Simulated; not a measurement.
Nb2C: energy from the work of forces and stress

```xyz
3
Lattice="3.1484 0.0000 0.0000 -1.5742 2.7266 0.0000 0.0000 0.0000 4.9956" Properties=species:S:1:pos:R:3 pbc="T T T"
Nb    1.5742    0.9089    3.7400
Nb    0.0000    1.8177    1.2557
C     0.0000    0.0000    0.0000
```

The calculation used an electronic-structure code, DFT PBE, scalar-relativistic, plane waves, PAW.

Cutoff 420 eV; k points 15×15×8 on the computed 3-atom cell (Γ-centred); Gaussian smearing, width 0.10 eV; no spin polarisation.

At the start the stress (GPa, compression positive, xx yy zz yz xz xy) is -2.68 -2.68 -2.38 0.00 0.00 0.00 and the forces (eV/Å) are Nb1 (0.00, 0.00, 0.30); Nb2 (0.00, 0.00, -0.30); C3 (0.00, 0.00, 0.00). Each variant moves atoms by u and then strains the cell by ε, so an atom ends at (r + u)(1 + ε); shears are tensor components, each standing twice in ε. The starting volume is 42.88 Å³.

Variant 1: strain (xx yy zz yz xz xy, %) 2.13 2.13 8.13 0.00 0.00 0.00, moves (Å) Nb1 (0.000, 0.000, -0.073); Nb2 (0.000, 0.000, 0.073). There the stress is -20.47 -20.47 -38.46 0.00 0.00 0.00 GPa and the forces (eV/Å) are Nb1 (0.00, 0.00, 2.41); Nb2 (0.00, 0.00, -2.41); C3 (0.00, 0.00, 0.00).

Variant 2: strain (xx yy zz yz xz xy, %) 6.80 6.80 -2.20 0.00 0.00 0.00, moves (Å) Nb1 (0.000, 0.000, -0.050); Nb2 (0.000, 0.000, 0.140); C3 (0.000, 0.000, -0.089). There the stress is -29.19 -29.19 -11.33 0.00 0.00 0.00 GPa and the forces (eV/Å) are Nb1 (0.00, 0.00, 1.83); Nb2 (0.00, 0.00, -2.99); C3 (0.00, 0.00, 1.16).

Variant 3: no strain, moves (Å) Nb2 (-0.027, 0.145, 0.170). There the stress is -6.44 -2.17 -6.49 -2.13 0.81 0.18 GPa and the forces (eV/Å) are Nb1 (0.05, 0.05, 1.73); Nb2 (0.12, -0.73, -2.70); C3 (-0.17, 0.68, 0.97).

Variant 4: strain (xx yy zz yz xz xy, %) 2.02 2.02 5.02 0.00 0.00 0.00, moves (Å) Nb1 (0.000, 0.000, 0.037); Nb2 (0.000, 0.000, -0.037). There the stress is -15.79 -15.79 -21.94 0.00 0.00 0.00 GPa and the forces (eV/Å) are Nb1 (0.00, 0.00, 0.34); Nb2 (0.00, 0.00, -0.34); C3 (0.00, 0.00, 0.00).

**Question.** Estimate each change of free energy from forces and stresses by the trapezoid rule along the path (r + tu)(1 + tε), t from 0 to 1, and compare with the computed change.

**Answer.** The derivative of the energy along the path is −F·u(1 + tε) for the atoms and −V σ(1 + tε)⁻¹ : ε for the cell, with F, σ and V taken at t (σ positive in compression; 1 eV/Å³ = 160.2 GPa). Averaging t = 0 and t = 1 gives, in meV per atom:
```csv
variant,work on atoms,work on cell,sum,computed
1,71.3,202.2,273.5,297.4
2,109.5,186.3,295.8,335.1
3,103.3,0.0,103.3,110.4
4,-8.0,91.8,83.7,88.8
```

The rule is exact for a quadratic energy surface and overshoots a term ct³ by c/2, so the difference between the last two columns measures the net anharmonic part along the path (terms of opposite sign can cancel, and the finite basis adds a little): 6 to 12 % here.

Timing: 5 timed runs behind this (PBE single point; inputs of 3 atoms) took 4.4 to 25 s of wall time each (median 4.5 s), on one thread (processor not recorded). The program was a development build.
